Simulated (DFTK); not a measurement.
Sn under changes of volume

One of the cells (33.803 Å³/atom); the others are scaled copies at fixed shape and fractional positions:

```
Sn
1.0
     0.00000    3.23334    3.23334
     3.23334    0.00000    3.23334
     3.23334    3.23334    0.00000
Sn
2
Cartesian
  4.8500 4.8500 4.8500
  3.2333 3.2333 3.2333
```

This isn't the form of Sn at room conditions, which is tetragonal (white tin).

```yaml
Program: DFTK 0.8.2
Functional: r2SCAN
Potentials_or_basis: cp2k.nc.sr.pbe.v0_1.largecore.gth (PBE, GTH)
Cutoff: 952 eV
k_mesh: 5 × 5 × 5
Occupations: fermi-dirac, width 0.05 eV
Spin: no spin polarisation
```

| volume (Å³/atom) | energy over the lowest point (meV/atom) | pressure (GPa) |
| --- | --- | --- |
| 31.775 | 91.60 | 7.0 |
| 32.451 | 64.61 | 5.8 |
| 33.127 | 42.83 | 4.6 |
| 33.803 | ? | ? |
| 34.479 | 13.56 | 2.5 |
| 35.155 | 5.03 | 1.6 |
| 35.831 | 0.00 | 0.8 |

What does the run at 33.803 Å³/atom give?

Energy over the lowest point 26.00 meV/atom; pressure 3.5 GPa.

Worked out: A Birch-Murnaghan fit of order 3 (a polynomial in V^(-2/3)) to the other rows has its minimum at 36.58 Å³/atom, just outside them, with B0 = V·E''(V) = 37 GPa and B' = 4.5. It gives 26.04 meV/atom at 33.803 Å³/atom, against the run's 26.00, and -dE/dV = 3.5 GPa, against 3.5.

Energies are extrapolated to zero smearing.

Caveats: the minimum lies near or beyond the end of the volumes run; GTH potentials come without recommended cutoffs, and this one wasn't checked for convergence; the potentials were made for another functional, which shifts forces and pressure.

Cost: 7 timed runs behind this (r2SCAN single point; inputs of 2 atoms) needed 55 s to 1.9 min of wall time each (median 95 s), on one thread of Intel Xeon at 2.7 GHz. Launch command: `julia --threads=1 run.jl`. The hosts were shared with other jobs, which can slow a run.
